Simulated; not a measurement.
YTe under pressure: fit and missing row

YTe, Fm-3m, a = 6.165 Å. The structure is a COD entry; whether it is the stable form wasn't checked. The program: r2SCAN, PAW, 500 eV, Γ-centred 12×12×12 mesh on 2 atoms, Gaussian smearing 0.10 eV; no spin polarisation. Cell and atoms are relaxed at each pressure, and no other structure is tried, so the rows at high pressure may lie past a change of phase.

| V (Å³/atom) | P (GPa) |
| --- | --- |
| ? | 59.99 |
| 22.548 | 30.01 |
| 24.928 | 14.99 |
| 26.546 | 8.00 |
| 28.102 | 2.97 |
| 29.287 | 0.00 |
| 30.829 | -3.03 |

**Question.** Take V0 = 29.287 Å³/atom, fit the third-order Birch–Murnaghan form to the other rows, and predict the missing volume.

**Answer.** With the Eulerian strain f = ½[(V0/V)^(2/3) − 1] and y = P/[3f(1 + 2f)^(5/2)], the form is the line y = B0 + 1.5 B0 (B0′ − 4) f. Rows (f, y): 0.09523, 67.9; 0.05671, 67.4; 0.03385, 66.9; 0.01396, 66.2; -0.01681, 65.4. Means f = 0.03659, y = 66.760; Σ(Δf)² = 0.007215, ΣΔfΔy = 0.1646; the slope is their ratio. y = 65.93 + 22.82 f GPa, so B0 = 65.9 GPa and B0′ = 4 + 2 × (22.82)/(3 × 65.93) = 4.23. P = 59.99 GPa is met at f = 0.14978 (y = 69.35), so V = V0 (1 + 2f)^(−3/2) = 19.769 Å³/atom. The run gave 19.707 Å³/atom, so the fit is 0.062 Å³/atom too high, 0.56 % of the span of the series, against an rms of 0.006 Å³/atom on the fitted rows. The row lies outside the fitted range. The points of y bend away from a line: a fourth-order term fitted to them gives P = 59.85 GPa at this row's volume (the line 60.88, the run 59.99). Also, this row ran on the mesh 14×14×14, its neighbour on 12×12×12, which can shift it a little.

The mesh isn't the same in all rows (12×12×12, 14×14×14).

Time and hardware: 7 of the runs behind this (inputs of 2 atoms) took 10 to 55 s of wall time each (median 12 s), on one thread of AMD EPYC 9R45 (Zen 5) or Arm Neoverse V1. Among them: r2SCAN cell relaxation, 55 s. Launch command: `dft run input.yaml --threads 1 --pin off --max-ram 2560MiB --backend cpu --events-out ev --progress --plain --runs-dir out`. The hosts were shared, and the program was a development build.
